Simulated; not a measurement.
Crystal: CaSb2.

```xyz
6
Lattice="4.6967 0.0000 0.0000 0.0000 4.2708 0.0000 -2.0293 0.0000 8.7693" Properties=species:S:1:pos:R:3 pbc="T T T"
Sb    3.6847    3.2031    3.3589
Sb   -1.0172    1.0677    5.4104
Sb   -1.0523    3.2031    8.5985
Sb    3.7197    1.0677    0.1708
Ca    1.3291    3.2031    6.2457
Ca    1.3383    1.0677    2.5237
```

The cell is a database's computed one.

Base run:

- Program: an electronic-structure code
- Functional: LDA
- Potentials or basis: built-in PAW
- Cutoff: 420 eV (not typed: the program's choice for these potentials)
- k mesh: 5 × 5 × 3
- Occupations: fermi-dirac, width 0.05 eV
- Spin: spin-orbit coupling, no magnetisation

Its results: band gap on the k mesh none (metal or under the smearing width); pressure -3.4 GPa; largest force 0.042 eV/Å.

Q: The run is repeated on the same cell with these changes: functional from LDA to PBE. What comes out?

A: Band gap on the k mesh none (metal or under the smearing width); pressure 0.3 GPa; largest force 0.180 eV/Å.

PBE binds less tightly than LDA, so the same cell stands under more pressure.

Caveats: the PAW data sets come from PBE, with cores solved anew for the run's functional, which leaves a small shift of forces and pressure (some runs).

Wall-clock times with 6 atoms in the input: PBE band structure with spin-orbit coupling, 3.7 min; LDA band structure with spin-orbit coupling, 3.8 min. They ran on 2 threads of Intel Xeon 6975P-C (Granite Rapids). The times give a sense of scale, and aren't a controlled comparison. The hosts were shared, so the times are rough. The program was a development build.
